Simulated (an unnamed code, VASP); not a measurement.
**Cross-check of Sn24NO47 (N_O) between VASP and the unnamed code**

One calculation is typed for both programs; each brings its own data sets. How far apart do they land? Of the first pair: The structure shown is the start of the unnamed-code relaxation below; VASP solves that cell, so the two are compared at the walk's first step.

Program: the unnamed code. Level of theory: plane waves, with VASP 6.6.1 beside it; r2SCAN. Results are calculated unless marked as measured.

## Step 1: The structure

The cell holds 72 atoms: 24 Sn, 47 O and 1 N. Its edges and angles: a = 9.516 Å, b = 9.516 Å, c = 9.602 Å, α = 90.0°, β = 90.0°, γ = 90.0°. It derives from SnO2 (SnO2 (P4_2/mnm)). Nearest the centre at fractional (0.403, 0.597, 0.500): N72 at 0.05 Å, Sn9 at 2.02 Å, Sn24 at 2.05 Å, Sn22 at 2.09 Å, O52 at 2.56 Å, O46 at 2.87 Å, O66 at 2.87 Å, O43 at 2.90 Å.

## Step 2: unnamed code: relaxation, r2SCAN

The unnamed code runs on its PAW soft_1 files.

The two programs are compared at the cell with which this relaxation starts, whose forces are those of its first step.

File input.yaml:

```yaml
crystal:
  lattice:
    - [9.51550307, 0.0, 0.0]
    - [0.0, 9.51550307, 0.0]
    - [0.0, 0.0, 9.60204439]
  atoms:
    - { symbol: Sn, position: [0.25, 0.25, 0.16666667] }
    - { symbol: Sn, position: [0.0, 0.0, 0.0] }
    - { symbol: O, position: [0.09702862, 0.40297138, 0.16666667] }
    - { symbol: O, position: [0.40297138, 0.09702862, 0.16666667] }
    - { symbol: O, position: [0.15297138, 0.15297138, 0.0] }
    - { symbol: O, position: [0.34702862, 0.34702862, 0.0] }
    - { symbol: Sn, position: [0.25, 0.25, 0.5] }
    - { symbol: Sn, position: [0.0, 0.0, 0.33333333] }
    - { symbol: O, position: [0.09702862, 0.40297138, 0.5] }
    - { symbol: O, position: [0.40297138, 0.09702862, 0.5] }
    - { symbol: O, position: [0.15297138, 0.15297138, 0.33333333] }
    - { symbol: O, position: [0.34702862, 0.34702862, 0.33333333] }
    - { symbol: Sn, position: [0.25, 0.25, 0.83333333] }
    - { symbol: Sn, position: [0.0, 0.0, 0.66666667] }
    - { symbol: O, position: [0.09702862, 0.40297138, 0.83333333] }
    - { symbol: O, position: [0.40297138, 0.09702862, 0.83333333] }
    - { symbol: O, position: [0.15297138, 0.15297138, 0.66666667] }
    - { symbol: O, position: [0.34702862, 0.34702862, 0.66666667] }
    - { symbol: Sn, position: [0.25, 0.75, 0.16666667] }
    - { symbol: Sn, position: [0.0, 0.5, 0.0] }
    - { symbol: O, position: [0.09702862, 0.90297138, 0.16666667] }
    - { symbol: O, position: [0.40297138, 0.59702862, 0.16666667] }
    - { symbol: O, position: [0.15297138, 0.65297138, 0.0] }
    - { symbol: O, position: [0.34702862, 0.84702862, 0.0] }
    - { symbol: Sn, position: [0.25, 0.75, 0.5] }
    - { symbol: Sn, position: [0.0, 0.5, 0.33333333] }
    - { symbol: O, position: [0.09702862, 0.90297138, 0.5] }
    - { symbol: "N", position: [0.40297138, 0.59702862, 0.5] }
    - { symbol: O, position: [0.15297138, 0.65297138, 0.33333333] }
    - { symbol: O, position: [0.34702862, 0.84702862, 0.33333333] }
    - { symbol: Sn, position: [0.25, 0.75, 0.83333333] }
    - { symbol: Sn, position: [0.0, 0.5, 0.66666667] }
    - { symbol: O, position: [0.09702862, 0.90297138, 0.83333333] }
    - { symbol: O, position: [0.40297138, 0.59702862, 0.83333333] }
    - { symbol: O, position: [0.15297138, 0.65297138, 0.66666667] }
    - { symbol: O, position: [0.34702862, 0.84702862, 0.66666667] }
    - { symbol: Sn, position: [0.75, 0.25, 0.16666667] }
    - { symbol: Sn, position: [0.5, 0.0, 0.0] }
    - { symbol: O, position: [0.59702862, 0.40297138, 0.16666667] }
    - { symbol: O, position: [0.90297138, 0.09702862, 0.16666667] }
    - { symbol: O, position: [0.65297138, 0.15297138, 0.0] }
    - { symbol: O, position: [0.84702862, 0.34702862, 0.0] }
    - { symbol: Sn, position: [0.75, 0.25, 0.5] }
    - { symbol: Sn, position: [0.5, 0.0, 0.33333333] }
    - { symbol: O, position: [0.59702862, 0.40297138, 0.5] }
    - { symbol: O, position: [0.90297138, 0.09702862, 0.5] }
    - { symbol: O, position: [0.65297138, 0.15297138, 0.33333333] }
    - { symbol: O, position: [0.84702862, 0.34702862, 0.33333333] }
    - { symbol: Sn, position: [0.75, 0.25, 0.83333333] }
    - { symbol: Sn, position: [0.5, 0.0, 0.66666667] }
    - { symbol: O, position: [0.59702862, 0.40297138, 0.83333333] }
    - { symbol: O, position: [0.90297138, 0.09702862, 0.83333333] }
    - { symbol: O, position: [0.65297138, 0.15297138, 0.66666667] }
    - { symbol: O, position: [0.84702862, 0.34702862, 0.66666667] }
    - { symbol: Sn, position: [0.75, 0.75, 0.16666667] }
    - { symbol: Sn, position: [0.5, 0.5, 0.0] }
    - { symbol: O, position: [0.59702862, 0.90297138, 0.16666667] }
    - { symbol: O, position: [0.90297138, 0.59702862, 0.16666667] }
    - { symbol: O, position: [0.65297138, 0.65297138, 0.0] }
    - { symbol: O, position: [0.84702862, 0.84702862, 0.0] }
    - { symbol: Sn, position: [0.75, 0.75, 0.5] }
    - { symbol: Sn, position: [0.5, 0.5, 0.33333333] }
    - { symbol: O, position: [0.59702862, 0.90297138, 0.5] }
    - { symbol: O, position: [0.90297138, 0.59702862, 0.5] }
    - { symbol: O, position: [0.65297138, 0.65297138, 0.33333333] }
    - { symbol: O, position: [0.84702862, 0.84702862, 0.33333333] }
    - { symbol: Sn, position: [0.75, 0.75, 0.83333333] }
    - { symbol: Sn, position: [0.5, 0.5, 0.66666667] }
    - { symbol: O, position: [0.59702862, 0.90297138, 0.83333333] }
    - { symbol: O, position: [0.90297138, 0.59702862, 0.83333333] }
    - { symbol: O, position: [0.65297138, 0.65297138, 0.66666667] }
    - { symbol: O, position: [0.84702862, 0.84702862, 0.66666667] }
  host:
    repeats: [2, 2, 3]
    atoms:
      - { symbol: Sn, position: [0.5, 0.5, 0.5] }
      - { symbol: Sn, position: [0.0, 0.0, 0.0] }
      - { symbol: O, position: [0.19405723, 0.80594277, 0.5] }
      - { symbol: O, position: [0.80594277, 0.19405723, 0.5] }
      - { symbol: O, position: [0.30594277, 0.30594277, 0.0] }
      - { symbol: O, position: [0.69405723, 0.69405723, 0.0] }
basis:
  ecutwfc: 500
  xc_grid: 2
hamiltonian:
  xc: r2scan
  pseudopotentials: { kind: paw, paw: { folder: soft_1 } }
kpoints:
  mp_grid: { grid: [1, 1, 1], shift: [0.25, 0.25, 0.25] }
magnetization:
  spin_polarized: true
  initial_magnetization: 1
  spin_locking: { lock_magnetization: hard }
scf:
  occupations: { method: fixed }
  max_iter: 100
output:
  forces: true
  charged_corrections:
    epsilon: [4.6, 4.6, 4.91]
    static_epsilon: [13.48, 13.48, 10.42]
    defect_position: [0.402971, 0.597029, 0.5]
relax:
  f_tol: 0.02
  max_steps: 80
  random_displacement: { amplitude: 0.05, seed: 7934 }
checkpoint:
  write: "../q0_M1.relax.run"
  compress: false
  write_wavefunctions: true
  write_every: 100000
```

The run is started by

```
$ dft run input.yaml --threads 4 --pin off --max-ram 15073MiB --backend cpu --events-out ev --progress --plain --runs-dir out
```

Numbers of over 12 decimals in the logs are rounded to 6 here.

What it wrote:

```text
Warning: This run holds its total moment fixed (magnetization.spin_locking.lock_magnetization: hard) and mixes its density by anderson or broyden (scf.mixing.algorithm, typed or taken by auto). Slabs with a fixed moment have converged under broyden above another state at the same moment, at the default mixing steps and at smaller ones, and under scf.lower_state_search: standard, light or off a state that such a mixer [...]
Engine: dft, aarch64-unknown-linux-gnu
Pseudopotentials: kind: paw
Pseudopotential: Sn, paw, valence charge 14, recommended cutoff 500 eV (meta_gga), soft_1/Sn.paw
Pseudopotential: O, paw, valence charge 6, recommended cutoff 500 eV (meta_gga), soft_1/O.paw
Pseudopotential: N, paw, valence charge 5, recommended cutoff 500 eV (meta_gga), soft_1/N.paw
Functional definition: r2SCAN
  parameter k0 = 0.174
  parameter k1 = 0.065
  parameter a1 = 4.9479
  exchange = r2scan_x(k0 = k0, k1 = k1, a1 = a1)
  correlation = r2scan_c
Crystal: 72 atoms, lattice volume = 869.415 Å³
Basis set: ecut = 500 eV, 22119 PW (Γ), exchange–correlation on 144×144×144 points (8 copies of the dense FFT grid, shifted against one another)
Bands: 384, of which v1, the nominal top of the filled ones, is band 312 counted from 1 (311 counted from 0)
Symmetry: 1 space group operations
k-points: 1
Non-local potential: Sn, projectors of the file, l = 0: 2, l = 1: 2, l = 2: 2, l = 3: 1
Non-local potential: O, projectors of the file, l = 0: 2, l = 1: 2, l = 2: 1
Non-local potential: N, projectors of the file, l = 0: 2, l = 1: 2, l = 2: 1
PAW form: soft (Blöchl's): semilocal exchange-correlation on the pseudo side does not see the compensation charge
PAW frozen core: Sn, regenerated for the run's functional (the file was generated under x = pbe(κ = 0.804, μ = 0.219515), c = pbe(β = 0.066725))
PAW frozen core: O, regenerated for the run's functional (the file was generated under x = pbe(κ = 0.804, μ = 0.219515), c = pbe(β = 0.066725))
PAW frozen core: N, regenerated for the run's functional (the file was generated under x = pbe(κ = 0.804, μ = 0.219515), c = pbe(β = 0.066725))
PAW one-centre angular grid: Sn, 590 points (default); XC on 160 Gauss nodes
PAW one-centre angular grid: O, 302 points (default); XC on 160 Gauss nodes
PAW one-centre angular grid: N, 302 points (default); XC on 160 Gauss nodes
Initial density: superposition of atomic densities (chi_scale 0.1, normalization cell, long waves kept (reshape's long-wave potential 0.22 eV rms))
Starting moments: Σ|m| = 1 μB on 72 of 72 sites
Initial wavefunctions: pseudopotential atomic-orbital guess
Functional: x = r2scan, c = r2scan; τ floored in thin density (d = 2e-4 eV/Å³)
SCF iter   1: F=—  HF=-172047.853557 eV  |F-HF|=—  |Δ(HF+E_count)|=         —  Δρ=4.31e-2 (↑4.31e-2 ↓4.29e-2)  dr2=6.19e1  dr2_τ=1.67e0  dr2_m=1.12e-1  M=1.000 μB ∫|m|=1.064 μB  β_m=1.20  ethr=3.10e-3  ⟨swp⟩=4.0  Hψ=2486  notcnv=0  defer=138
preconditioner: auto → Resta (q_TF=auto, 2.581 Å⁻¹)  ε∞=3.2  [insulator: Δε(μ)=0.253 eV  Ē_g=21.016 eV  n_scr=250 (ndim 8)  ℏωp=31.4 eV  f_vac=0.000  ε∞_Penn≈3.2]
spin=Collinear: Resta preconditioning applied to the charge; magnetization (m = ρ↑ − ρ↓) channel mixes plain (no charge-response kernel on spin).
SCF iter   2: F=—  HF=-172041.751429 eV  |F-HF|=—  |Δ(HF+E_count)|=    6.10e0  Δρ=3.01e-2 (↑2.72e-2 ↓3.01e-2)  dr2=1.90e1  dr2_τ=2.52e-1  dr2_m=5.42e-1  M=1.000 μB ∫|m|=1.258 μB  β_m=1.20  ethr=3.10e-3  ⟨swp⟩=2.5  Hψ=1128  notcnv=0  defer=139  κ⁻¹=1.0e0(r=1)
SCF iter   3: F=—  HF=-172042.415441 eV  |F-HF|=—  |Δ(HF+E_count)|=   6.64e-1  Δρ=1.80e-2 (↑1.80e-2 ↓1.77e-2)  dr2=6.76e0  dr2_τ=7.19e-2  dr2_m=3.40e-2  M=1.000 μB ∫|m|=1.203 μB  β_m=1.20  ethr=3.05e-3  ⟨swp⟩=2.5  Hψ=929  notcnv=0  defer=139  κ⁻¹=1.5e-1(r=2)
SCF iter   4: F=—  HF=-172042.928947 eV  |F-HF|=—  |Δ(HF+E_count)|=   5.14e-1  Δρ=9.12e-3 (↑9.12e-3 ↓8.97e-3)  dr2=1.28e0  dr2_τ=3.77e-2  dr2_m=1.44e-2  M=1.000 μB ∫|m|=1.165 μB  β_m=1.20  ethr=1.08e-3  ⟨swp⟩=2.5  Hψ=1193  notcnv=0  defer=140  κ⁻¹=3.1e-2(r=3)
SCF iter   5: F=—  HF=-172043.134513 eV  |F-HF|=—  |Δ(HF+E_count)|=   2.06e-1  Δρ=4.28e-3 (↑4.19e-3 ↓4.28e-3)  dr2=2.73e-1  dr2_τ=7.26e-3  dr2_m=2.17e-3  M=1.000 μB ∫|m|=1.150 μB  β_m=1.20  ethr=2.05e-4  ⟨swp⟩=2.5  Hψ=1026  notcnv=0  defer=141  κ⁻¹=7.1e-3(r=4)
[...]
--- Relaxed structure (5 steps of the walk, 5 accepted, 0 SCFs on fresh bases) ---
  F+E_penalty+E_count = -172045.04191324 eV   max|allowed force component| = 5.724e-3 eV/Å
  atoms:
    - { symbol: Sn, position: [0.250009, 0.249276, 0.166616] }
    - { symbol: Sn, position: [0.000716777, -0.00129192, 0.000133576] }
    - { symbol: O, position: [0.097536, 0.402639, 0.166697] }
    - { symbol: O, position: [0.403517, 0.097087, 0.166617] }
    - { symbol: O, position: [0.153033, 0.152268, 8.64618347693402e-5] }
    - { symbol: O, position: [0.347232, 0.346280, 0.00012269] }
    - { symbol: Sn, position: [0.249678, 0.248196, 0.500112] }
    - { symbol: Sn, position: [-0.000652124, 6.480898516398425e-5, 0.332646] }
    - { symbol: O, position: [0.098596, 0.403416, 0.500138] }
    - { symbol: O, position: [0.403210, 0.096176, 0.500112] }
    - { symbol: O, position: [0.152457, 0.152319, 0.333262] }
    - { symbol: O, position: [0.347142, 0.345370, 0.333749] }
    - { symbol: Sn, position: [0.250050, 0.249395, 0.833578] }
    - { symbol: Sn, position: [-0.000648328, 0.000136757, 0.667623] }
    - { symbol: O, position: [0.097592, 0.402714, 0.833555] }
    - { symbol: O, position: [0.403580, 0.097192, 0.833654] }
    - { symbol: O, position: [0.152488, 0.152356, 0.667052] }
    - { symbol: O, position: [0.347146, 0.345501, 0.666387] }
    - { symbol: Sn, position: [0.250352, 0.749109, 0.166748] }
    - { symbol: Sn, position: [6.645696753769082e-5, 0.499514, 0.000111555] }
    - { symbol: O, position: [0.097118, 0.902466, 0.166838] }
    - { symbol: O, position: [0.403237, 0.596155, 0.165879] }
    - { symbol: O, position: [0.152570, 0.652754, 0.000137107] }
    - { symbol: O, position: [0.346828, 0.846839, 0.000122802] }
    - { symbol: Sn, position: [0.245883, 0.753599, 0.500157] }
    - { symbol: Sn, position: [4.3285821853965243e-5, 0.499340, 0.333211] }
    - { symbol: O, position: [0.095258, 0.904224, 0.500130] }
    - { symbol: N, position: [0.401463, 0.597908, 0.500117] }
    - { symbol: O, position: [0.150416, 0.654158, 0.332579] }
    - { symbol: O, position: [0.345555, 0.848820, 0.332589] }
    - { symbol: Sn, position: [0.250377, 0.749161, 0.833529] }
    - { symbol: Sn, position: [1.352386510908543e-5, 0.499400, 0.667025] }
    - { symbol: O, position: [0.097073, 0.902457, 0.833433] }
    - { symbol: O, position: [0.403257, 0.596206, 0.834356] }
    - { symbol: O, position: [0.150487, 0.654105, 0.667732] }
    - { symbol: O, position: [0.345464, 0.848955, 0.667670] }
    - { symbol: Sn, position: [0.750647, 0.248826, 0.166549] }
    - { symbol: Sn, position: [0.499976, -0.00056421, 0.000126186] }
    - { symbol: O, position: [0.597761, 0.401730, 0.165819] }
[...]
- { symbol: Sn, position: [0.750877, 0.248606, 0.500124] }
    - { symbol: Sn, position: [0.500161, -0.000564906, 0.333224] }
[...]
- { symbol: Sn, position: [0.750644, 0.248887, 0.833705] }
    - { symbol: Sn, position: [0.500135, -0.000508807, 0.667049] }
[...]
- { symbol: Sn, position: [0.750059, 0.749358, 0.166640] }
    - { symbol: Sn, position: [0.499497, 0.499917, 0.000110097] }
[...]
- { symbol: Sn, position: [0.751315, 0.749817, 0.500123] }
    - { symbol: Sn, position: [0.502170, 0.497195, 0.331822] }
    - { symbol: O, position: [0.596221, 0.901056, 0.500157] }
    - { symbol: O, position: [0.903213, 0.596209, 0.500128] }
    - { symbol: O, position: [0.653868, 0.652384, 0.333883] }
    - { symbol: O, position: [0.847168, 0.846904, 0.333190] }
    - { symbol: Sn, position: [0.750111, 0.749438, 0.833614] }
    - { symbol: Sn, position: [0.502264, 0.497311, 0.668427] }
    - { symbol: O, position: [0.596903, 0.901996, 0.833565] }
    - { symbol: O, position: [0.902197, 0.595798, 0.833661] }
    - { symbol: O, position: [0.653983, 0.652381, 0.666442] }
    - { symbol: O, position: [0.847222, 0.846892, 0.667035] }
```

It took 5.8 min on 4 threads of Arm Neoverse V1, shared host; peak memory 4.9 GiB.

(Continued in part 2 of 2.)

[Lines on the potential files, build, host, timing and source positions are cut from VASP's logs without a mark.]

[Logs are printed without paths, hosts, clocks, repeated set-up lines and the standing remarks that a program may print on its own settings, such as how far it seeks lower states.]

[Hosts, paths, dates, database ids (printed as entryN), source tags and the programs' standing remarks are cut or masked in the printed files.]

[VASP runs that did not converge can be left out without a line of their own.]
